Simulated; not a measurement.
A plane-wave DFT run (scalar-relativistic PAW potentials unless the input names others): input and command.

```yaml
crystal:
  lattice:
    - [-3.2341004139, 3.2341004139, 3.2341004139]
    - [3.2341004139, -3.2341004139, 3.2341004139]
    - [3.2341004139, 3.2341004139, -3.2341004139]
  atoms:
    - { symbol: Al, position: [0.0, 0.0, 0.0] }
    - { symbol: Al, position: [0.5, 0.5, 0.0] }
    - { symbol: Al, position: [0.5, 0.0, 0.5] }
    - { symbol: Al, position: [0.0, 0.5, 0.5] }
    - { symbol: Al, position: [0.5, 0.5, 0.5] }
    - { symbol: Al, position: [0.0, 0.0, 0.5] }
    - { symbol: Al, position: [0.0, 0.5, 0.0] }
    - { symbol: Al, position: [0.5, 0.0, 0.0] }
basis:
  ecutwfc: 420
kpoints:
  mp_grid: { grid: [8, 8, 8] }
hamiltonian:
  xc: pbe
  pseudopotentials: { kind: nc }
scf:
  occupations: { method: gaussian, width: 0.1 }
  max_iter: 80
output:
  forces: true
  eigenvalues: true
  stress: true
magnetization:
  spin_polarized: true
  spin_orbit: true
```

```bash
dft run input.yaml --threads 1 --pin off --max-ram 2560MiB --backend cpu --events-out ev --progress --plain --runs-dir out
```

**Question.** Will this input run?

**Answer.** The program refuses it, because of spin-orbit coupling on scalar files and without noncollinear: true (magnetization: not typed → {"spin_polarized": true, "spin_orbit": true}; hamiltonian.pseudopotentials: not typed → {"kind": "nc"}). Without those keys it is accepted.

Abridged log:
```
Error: 2 input errors — fix all and re-run
  1. inconsistent input (magnetization.spin_orbit, magnetization.noncollinear): true requires noncollinear: true — spin–orbit coupling acts on 2-spinor wavefunctions; set both flags
  2. inconsistent input (magnetization.spin_orbit, hamiltonian.pseudopotentials.kind): true requires a fully-relativistic hamiltonian.pseudopotentials.kind (nc_fr or paw_fr), or kind: all_electron without datasets and paw, which then solves Dirac's equation on LAPW. paw_fr resolves this project's PAW files (source: dft) by j as it reads them
```